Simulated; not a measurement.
**BPO4: how the free axis answers a strain**

BPO4, I-4, a = 4.436 Å, c = 6.708 Å. The structure is a Materials Project entry; whether it is the stable form wasn't checked. The program: PBE, PAW, 420 eV, Γ-centred 6×6×4 mesh on 12 atoms, Gaussian smearing 0.02 eV; no spin polarisation. Series: biaxial strain in the a-b plane, c and atoms relaxed; x is the strain in per cent. y is the change of c in per cent of 6.708 Å.

| x (%) | y (%) |
| --- | --- |
| -3.0 | ? |
| -2.0 | 1.12 |
| -1.0 | 0.55 |
| 0.0 | 0.00 |
| 1.0 | -0.55 |
| 2.0 | -1.08 |
| 3.0 | -1.61 |

**Question.** Fit y = c1 x + c2 x² to the other rows, say what c1 measures, and predict the missing y.

**Answer.** Least squares on the rows shown. y = −0.5502 x + 0.004560 x². With no stress along c, c1 = −2C13/C33 = -0.550. At x = -3.0 the fit asked for gives 1.69 %. The run gave 1.71 %, so the fit is 0.02 % too low, a small miss on the scale of the series.

Run times: 14 of the runs behind this (inputs of 12 atoms) needed 14 to 88 s of wall time each (median 65 s), on one thread of Intel Xeon 6975P-C (Granite Rapids) or Intel Xeon Platinum 8488C (Sapphire Rapids). The hosts were shared with other jobs. The program was a development build.
